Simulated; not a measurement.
# CoPdO2 (R-3m): settings compared, part 2 of 3

### 3 Band structure, PBEsol, non-collinear spin, ferromagnetic start, spin-orbit coupling

File input.yaml:

```yaml
crystal:
  lattice:
    - [1.4316899074, 0.8265865534, 5.9577715763]
    - [-1.4316899074, 0.8265865534, 5.9577715763]
    - [0.0, -1.6531731068, 5.9577715763]
  atoms:
    - { symbol: Pd, position: [0.0, 0.0, 0.0] }
    - { symbol: Co, position: [0.5, 0.5, 0.5], spin: 2.0, spin_axis: [1.414, 1.414, 0.0] }
    - { symbol: O, position: [0.112476, 0.112476, 0.112476] }
    - { symbol: O, position: [0.887524, 0.887524, 0.887524] }
hamiltonian:
  xc: pbesol
  pseudopotentials: { kind: paw_fr }
magnetization:
  noncollinear: true
  spin_orbit: true
kpoints:
  mp_grid: { grid: [11, 11, 11] }
  band_path:
    path:
      - [[0.0, 0.0, 0.0], [0.5, 0.0, 0.0], [0.5, 0.1794993571, -0.1794993571]]
      - [[0.8205006429, 0.5, 0.1794993571], [0.5, 0.5, 0.5], [0.0, 0.0, 0.0], [0.3397496785, 0.0, -0.3397496785]]
      - [[0.6602503215, 0.3397496785, 0.0], [0.5, 0.5, 0.0], [0.6602503215, 0.6602503215, 0.1794993571], [0.5, 0.5, 0.5]]
      - [[0.5, 0.0, 0.0], [0.8205006429, 0.3397496785, 0.3397496785]]
    npoints: 14
scf:
  occupations: { method: fermi_dirac, width: 0.05 }
  n_extra_bands: 10
output:
  forces: true
  stress: true
  eigenvalues: true
  fatbands: false
  write_density: true
  write_potential: true
  elf: true
  volumetric_format: npy
```

Potentials or basis: built-in PAW.

Launch:

```bash
> dft run input.yaml --threads 2 --pin off --max-ram 5632MiB --backend cpu --events-out ev --progress --plain --runs-dir out
```

Log:

```text
Warning: output.stress: scf.convergence.dr2_threshold = 1e-7 eV (the SCF's general default) is looser than the 4e-10 eV advised for a printed stress (1e-10 eV for each atom of the cell: 4). What an SCF threshold leaves in a stress goes as its square root, and in the free energy as the threshold itself, and one threshold admits the most on a small cell: of the crystals measured, under no hybrid functional and no lock of the moments, on runs that ended without the residual-converged pass, on stresses that held no estimate of that error, the worst erred by over 100 MPa in a component at 1e-7 eV an atom and by under 5 at 1e-10. Set scf.convergence.dr2_threshold to 4e-10 eV or tighter. The threshold is an SCF's pass mark: one that does not reach it within its budget of iterations ends unconverged, or closes short of it on a stop that the run arms, and scf.convergence.dr2_threshold's page says what that costs each kind of run
Warning: RAYON_NUM_THREADS=2 ignored (pool sized by the plan → 2); use --threads N
[... 100 lines left out ...]
  k-point 1: bands = ["-81.0146", "-81.0146", "-70.2130", "-70.2130", "-45.6706", "-45.6706", "-43.8431", "-43.8431", "-43.8005", "-43.8005", "-39.0457", "-39.0457", "-34.7185", "-34.7185", "-34.2838", "-34.2838", "-6.5793", "-6.5793", "-4.7887", "-4.7886", "5.7429", "5.7429", "7.8598", "7.8598", "8.1354", "8.1354", "9.2771", "9.2771", "10.4293", "10.4293", "10.8472", "10.8472", "11.0368", "11.0368", "11.4400", "11.4400", "11.8970", "11.8970", "12.3371", "12.3371", "12.5259", "12.5259", "12.7889", "12.7889", "12.9319", "12.9319", "13.2426", "13.2426", "15.9173", "15.9173", "16.0521", "16.0521", "17.0384", "17.0384", "20.7200", "20.7200", "23.3626"]
  k-point 2: bands = ["-81.0133", "-81.0133", "-70.2086", "-70.2086", "-45.6755", "-45.6755", "-43.8527", "-43.8527", "-43.8016", "-43.8015", "-39.0568", "-39.0568", "-34.7270", "-34.7270", "-34.3129", "-34.3129", "-6.3162", "-6.3162", "-4.7766", "-4.7765", "6.0261", "6.0261", "7.4406", "7.4406", "8.2648", "8.2648", "9.2893", "9.2893", "10.1965", "10.1965", "10.5344", "10.5344", "10.7380", "10.7380", "11.4186", "11.4186", "12.0580", "12.0580", "12.2248", "12.2248", "12.5091", "12.5091", "12.9135", "12.9135", "13.2671", "13.2671", "13.3705", "13.3705", "15.5162", "15.5162", "15.8822", "15.8822", "17.3245", "17.3245", "21.7015", "21.7015", "23.9609"]
  k-point 665: bands = ["-81.0091", "-81.0091", "-70.1945", "-70.1945", "-45.6915", "-45.6915", "-43.8845", "-43.8845", "-43.8034", "-43.8034", "-39.0934", "-39.0934", "-34.7585", "-34.7585", "-34.4007", "-34.4007", "-5.1763", "-5.1763", "-4.9302", "-4.9302", "6.3964", "6.3964", "6.8048", "6.8048", "8.3212", "8.3212", "8.7071", "8.7071", "8.8983", "8.8983", "9.5052", "9.5052", "9.9729", "9.9729", "11.8958", "11.8958", "12.6640", "12.6640", "12.7758", "12.7758", "13.2107", "13.2107", "13.4140", "13.4140", "13.7322", "13.7322", "14.6794", "14.6794", "15.4416", "15.4416", "15.7002", "15.7002", "17.4250", "17.4250", "22.4582", "22.4582", "24.4558"]
```

Wall time 7 min (2 threads of Intel Xeon Platinum 8375C at 2.90GHz (Ice Lake), shared host); peak memory 2.4 GiB.

What came out:

```yaml
Free_energy: -13122.0814 eV
Pressure: -10.5 GPa
Largest_force: 0.235 eV/Å
Band_gap_on_the_k_mesh: none (metal or under the smearing width)
Net_moment: 0.00 μB per cell
Absolute_moment: 0.00 μB per cell
```

Forces on the atoms (eV/Å):
```
Pd   0.000  0.000  0.000
Co   0.000  0.000  0.000
O    0.000  0.000  0.235
O    0.000  0.000 -0.235
```

Stress tensor (GPa, compression positive):
```
 -9.82   0.00   0.00
  0.00  -9.82   0.00
  0.00   0.00 -11.80
```

Levels at the corners of the path, in eV from the Fermi level:
```csv
point,band 42,band 43,band 44,band 45,band 46,band 47,band 48,band 49,band 50,band 51
Γ,-1.48,-1.35,-1.35,-1.21,-1.21,-0.79,-0.79,2.12,2.12,2.13
L,-0.83,-0.56,-0.56,-0.21,-0.21,0.89,0.89,1.35,1.35,1.70
B1,-1.08,-0.96,-0.96,-0.51,-0.51,0.56,0.56,1.36,1.36,1.76
B,-1.08,-0.96,-0.96,-0.51,-0.51,0.56,0.56,1.36,1.36,1.76
Z,-1.39,-0.73,-0.73,-0.53,-0.53,-0.34,-0.34,1.81,1.81,1.85
Γ,-1.48,-1.35,-1.35,-1.21,-1.21,-0.79,-0.79,2.12,2.12,2.13
X,-1.08,-0.96,-0.96,-0.49,-0.49,0.54,0.54,1.37,1.37,1.73
Q,-1.08,-0.96,-0.96,-0.49,-0.49,0.54,0.54,1.37,1.37,1.73
F,-0.82,-0.62,-0.62,-0.22,-0.22,0.24,0.24,2.00,2.00,2.12
P1,-0.83,-0.62,-0.62,-0.23,-0.23,0.34,0.34,1.91,1.91,1.99
Z,-1.39,-0.73,-0.73,-0.53,-0.53,-0.34,-0.34,1.81,1.81,1.85
L,-0.83,-0.56,-0.56,-0.21,-0.21,0.89,0.89,1.35,1.35,1.70
P,-0.83,-0.62,-0.62,-0.23,-0.23,0.34,0.34,1.91,1.91,1.99
```

Moments on the atoms (μB; x, y, z):
```
Pd  0.00 0.00 0.00
Co  0.00 0.00 0.00
O   0.00 0.00 0.00
O   0.00 0.00 0.00
```

Caveat: the pressure holds a Pulay correction of +0.7 GPa for the finite cutoff; semilocal functionals often make such compounds metallic where correlation or magnetic order opens a gap, which also shifts bond lengths; the PAW data sets come from PBE, with cores solved anew for the run's functional, which leaves a small shift of forces and pressure; the starting moments weren't kept; the thresholds are loose for stress. With open d or f shells a metallic result of PBEsol can be an artefact of self-interaction; +U or a hybrid may open a gap.

### 4 Projected density of states, PBEsol, collinear spin, ferromagnetic start

File input.yaml:

```yaml
crystal:
  lattice:
    - [1.4316899074, 0.8265865534, 5.9577715763]
    - [-1.4316899074, 0.8265865534, 5.9577715763]
    - [0.0, -1.6531731068, 5.9577715763]
  atoms:
    - { symbol: Pd, position: [0.0, 0.0, 0.0] }
    - { symbol: Co, position: [0.5, 0.5, 0.5], spin: 2.0 }
    - { symbol: O, position: [0.112476, 0.112476, 0.112476] }
    - { symbol: O, position: [0.887524, 0.887524, 0.887524] }
hamiltonian:
  xc: pbesol
  pseudopotentials: { kind: paw }
magnetization:
  spin_polarized: true
kpoints:
  mp_grid: { grid: [11, 11, 11] }
scf:
  occupations: { method: fermi_dirac, width: 0.05 }
  n_extra_bands: 10
output:
  forces: true
  stress: true
  eigenvalues: true
  dos: { projected: true, de: 0.05, nscf_kmesh: { grid: [17, 17, 17] } }
```

Potentials or basis: built-in PAW.

Launch:

```bash
> dft run input.yaml --threads 2 --pin off --max-ram 5632MiB --backend cpu --events-out ev --progress --plain --runs-dir out
```

Log:

```text
Warning: RAYON_NUM_THREADS=2 ignored (pool sized by the plan → 2); use --threads N
basis.fft_grid_basis auto: the FFT boxes are laid along the combinations [[1, 0, -1], [0, 1, -1], [0, 0, 1]] of the cell's own vectors, 2.863, 2.863 and 6.183 Å long. The dense box has 20×20×45 points. Along the cell's own vectors, as sized, it would have 45×45×45, 5.06 times as many. Of the 12 symmetry operations that the crystal satisfies within crystal.symmetry.tolerance (time reversal apart; of a slab, those that keep its plane) the dense box along the cell's own vectors carries 12, and the one as laid loses 8 of those. basis.fft_grid_basis: typed keeps the cell's own vectors: state it where this run's energies or levels are differenced outside the engine with another run's, or held beside a run that keeps those vectors.
[... 94 lines left out ...]
  k-point 1 ↑: bands = ["-81.0249", "-70.2241", "-44.4534", "-44.4493", "-44.3869", "-36.3531", "-35.6862", "-35.6741", "-6.5871", "-4.7967", "5.7393", "7.8538", "8.1292", "9.2903", "10.4242", "10.8443", "11.0292", "11.5813", "11.8057", "12.3691", "12.4849", "12.7929", "12.9207", "13.2193", "15.9101", "16.0435", "17.0290", "20.7203", "23.3568", "26.4238", "30.5291", "30.7905", "31.7513", "32.5582"]
  k-point 2 ↑: bands = ["-81.0236", "-70.2197", "-44.4676", "-44.4527", "-44.3847", "-36.3479", "-35.7292", "-35.6848", "-6.3240", "-4.7846", "6.0228", "7.4351", "8.2587", "9.2900", "10.2100", "10.5270", "10.7357", "11.4937", "12.0659", "12.2049", "12.4732", "12.9124", "13.2912", "13.3245", "15.5076", "15.8733", "17.3174", "21.7018", "23.9555", "27.3468", "28.9280", "29.3499", "31.7113", "32.3720"]
  k-point 145 ↓: bands = ["-81.0249", "-70.2241", "-44.4534", "-44.4493", "-44.3868", "-36.3531", "-35.6862", "-35.6741", "-6.4311", "-5.0424", "6.9170", "7.6399", "8.2338", "8.8347", "9.5103", "10.2397", "10.5403", "11.5696", "11.7991", "12.5697", "12.6359", "13.2371", "13.4253", "13.7202", "15.5880", "15.7672", "18.1507", "19.6026", "23.5319", "26.2056", "30.2394", "32.0515", "32.2384", "32.4308"]
```

It took 34 s on 2 threads of Intel Xeon Platinum 8375C at 2.90GHz (Ice Lake), shared host; peak memory 0.85 GiB.

What came out:

```yaml
Free_energy: -13119.7975 eV
Pressure: -10.6 GPa
Largest_force: 0.238 eV/Å
Band_gap_on_the_k_mesh: none (metal or under the smearing width)
Net_moment: 0.00 μB per cell
Absolute_moment: 0.00 μB per cell
Density_of_states_at_the_Fermi_level: 0.87 states/eV per cell
```

Forces on the atoms (eV/Å):
```
Pd   0.000  0.000  0.000
Co   0.000  0.000  0.000
O    0.000  0.000  0.238
O    0.000  0.000 -0.238
```

Stress tensor (GPa, compression positive):
```
 -9.93   0.00   0.00
  0.00  -9.93   0.00
  0.00   0.00 -11.94
```

States per cell in windows of 1 eV (zero at the Fermi level; states under -8 eV left out):
```
from (eV)    up  down  O 2p up  O 2p down  Pd 4d up  Pd 4d down  Co 3d up  Co 3d down
     -8.0  1.32  1.32     0.94       0.94      0.14        0.14      0.16        0.16
     -7.0  1.27  1.27     0.87       0.87      0.12        0.12      0.24        0.24
     -6.0  1.65  1.65     1.07       1.07      0.16        0.16      0.36        0.36
     -5.0  1.54  1.54     0.96       0.96      0.38        0.38      0.13        0.13
     -4.0  1.05  1.05     0.33       0.33      0.64        0.64      0.04        0.04
     -3.0  1.62  1.62     0.16       0.16      1.26        1.26      0.15        0.15
     -2.0  2.82  2.82     0.16       0.16      1.36        1.36      1.23        1.23
     -1.0  2.13  2.13     0.28       0.28      0.42        0.42      1.35        1.35
      0.0  0.82  0.82     0.16       0.16      0.22        0.22      0.34        0.34
      1.0  1.65  1.65     0.61       0.61      0.12        0.12      0.85        0.85
      2.0  0.02  0.02     0.00       0.00      0.00        0.00      0.00        0.00
      3.0  0.58  0.58     0.07       0.07      0.07        0.07      0.02        0.02
      4.0  0.29  0.29     0.03       0.03      0.02        0.02      0.01        0.01
      5.0  0.10  0.10     0.00       0.00      0.00        0.00      0.00        0.00
      6.0  0.12  0.12     0.00       0.00      0.00        0.00      0.00        0.00
      7.0  0.12  0.12     0.01       0.01      0.00        0.00      0.00        0.00
```

Caveat: the starting moments collapsed, and a magnetic state may lie lower; the pressure holds a Pulay correction of +0.7 GPa for the finite cutoff; semilocal functionals often make such compounds metallic where correlation or magnetic order opens a gap, which also shifts bond lengths; the PAW data sets come from PBE, with cores solved anew for the run's functional, which leaves a small shift of forces and pressure; the starting moments weren't kept. With open d or f shells a metallic result of PBEsol can be an artefact of self-interaction; +U or a hybrid may open a gap.

(Part 2 of 3 ends here.)
